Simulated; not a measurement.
Write a Python script for the program through its Python package that makes band-curvature effective masses by finite differences of Zn2SeS, space group R3m. Level of theory (first run): r2SCAN, PAW, the default cutoff (500 eV here), 5×5×5 k-points, fixed occupations, D4 dispersion.

```xyz
4
Lattice="1.9537 1.1280 6.3837 -1.9537 1.1280 6.3837 0.0000 -2.2560 6.3837" Properties=species:S:1:pos:R:3 pbc="T T T"
Zn    0.0000    0.0000    0.0717
Zn    0.0000    0.0000    9.5061
Se    0.0000    0.0000   11.9603
S     0.0000    0.0000    2.4006
```

Script `mass.py`:
```python
# -*- coding: utf-8 -*-
import dft as az
import numpy as np


def main():
    vectors = np.array([
        [1.95374963, 1.12799788, 6.38365316],
        [-1.95374963, 1.12799788, 6.38365316],
        [0.0, -2.25599575, 6.38365316],
    ])
    system = (
        az.Lattice.of(vectors)
        .atom("Zn", (0.00374386, 0.00374386, 0.00374386))
        .atom("Zn", (0.49637739, 0.49637739, 0.49637739))
        .atom("Se", (0.62452694, 0.62452694, 0.62452694))
        .atom("S", (0.12535081, 0.12535081, 0.12535081))
    )

    base = (
        system.calculation()
        .pseudopotentials("paw")
        .functional("r2scan", dispersion="D4")
        .kpoints(5, center="gamma")
        .occupations("fixed")
    )
    res = base.band_table().run(threads=1, pin="off")
    summary = res.report
    levels = np.array(summary["eigenvalues_ev"])
    filled = round(summary["n_electrons"] / 2)
    edges = {"top filled band": (filled - 1, levels[:, filled - 1].argmax()), "lowest empty band": (filled, levels[:, filled].argmin())}
    gap = levels[:, filled].min() - levels[:, filled - 1].max()
    print(f"gap on the mesh {gap:.3f} eV")
    if gap <= 0.05:
        print("no gap: band-edge masses have no meaning here")
        edges = {}
    reciprocal = 2 * np.pi * np.linalg.inv(res.lattice.cell_ang).T
    step = 0.04  # 1/A

    pairs = [(0, 1), (0, 2), (1, 2)]
    moves = [sign * axis for axis in np.eye(3) for sign in (-1, 1)]
    moves += [s1 * np.eye(3)[i] + s2 * np.eye(3)[j] for i, j in pairs for s1 in (1, -1) for s2 in (1, -1)]
    for name, (band, index) in edges.items():
        together = int(np.sum(np.abs(levels[index] - levels[index, band]) < 2e-3))
        print(name, "at k =", np.round(summary["kpoints_frac"][index], 4), f"E = {levels[index, band]:.4f} eV, degeneracy {together}")
        centre = np.array(summary["kpoints_frac"][index]) @ reciprocal
        points = [centre] + [centre + step * move for move in moves]
        table = base.band_structure(points, intervals=1, cartesian=True).run(threads=1, pin="off").band_structure().channels[0].eigenvalues_ev
        if together > 1:
            level = np.flatnonzero(np.abs(levels[index] - levels[index, band]) < 2e-3)
            along = (table[1, level] + table[2, level] - 2 * table[0, level]) / step ** 2
            print("  degenerate level, no single mass tensor; masses of its branches along x:", np.round(7.61996 / along, 3), "m_e")
            continue
        e = table[:, band]
        hessian = np.diag((e[1:7:2] + e[2:7:2] - 2 * e[0]) / step ** 2)
        for (i, j), (pp, pm, mp, mm) in zip(pairs, e[7:].reshape(3, 4)):
            hessian[i, j] = hessian[j, i] = (pp - pm - mp + mm) / (4 * step ** 2)
        curvatures, axes = np.linalg.eigh(hessian)
        slope = (e[2:7:2] - e[1:7:2]) / (2 * step)
        print("  slope (eV A):", np.round(slope, 3) + 0.0, "" if np.abs(slope).max() < 0.05 else "- no extremum here, so these are local curvatures and no band-edge masses")
        for curvature, axis in zip(curvatures, axes.T):
            print(f"  principal mass {7.61996 / curvature:8.3f} m_e along", np.round(axis, 2) + 0.0)


if __name__ == "__main__":
    main()
```

```console
$ python mass.py
DeckWarning: basis.ecutwfc = 500 eV, auto-derived from the records' recommended cutoffs: set by Zn (their level for a meta-GGA)
gap on the mesh 2.038 eV
top filled band at k = [0. 0. 0.] E = 6.2710 eV, degeneracy 2
  degenerate level, no single mass tensor; masses of its branches along x: [-0.138 -0.842] m_e
lowest empty band at k = [0. 0. 0.] E = 8.3094 eV, degeneracy 1
  slope (eV A): [0. 0. 0.]
  principal mass    0.168 m_e along [0.   0.27 0.96]
  principal mass    0.165 m_e along [-1.  0.  0.]
  principal mass    0.165 m_e along [ 0.   -0.96  0.27]
```
(Warnings from the package without file and line.)

Caveats:
- Along an axis with an odd division the mesh misses the point at one half; a gap read on a finite mesh is an upper bound on this functional's gap.
- Semilocal gaps usually lie well under measured ones.
- The structure comes from a database of computed cells and needn't be a stable or known phase.
- Gaps and levels are Kohn-Sham values on a finite set of k-points, without spin-orbit coupling.
- The masses are finite-difference curvatures at extrema found on a coarse mesh, which needn't be the true band edges; a step that is long against the gap makes them too heavy. Negative values are curvatures of valence bands (the hole mass is their size). Spin-orbit coupling is left out, and light masses scale with the Kohn-Sham gap.
- It ran for 58 s on 1 thread of Intel(R) Xeon(R) Processor @ 2.30GHz, on a shared host, peak memory 0.75 GiB.

(A comment or docstring line of the script was reworded after the run, the code is as it ran.)
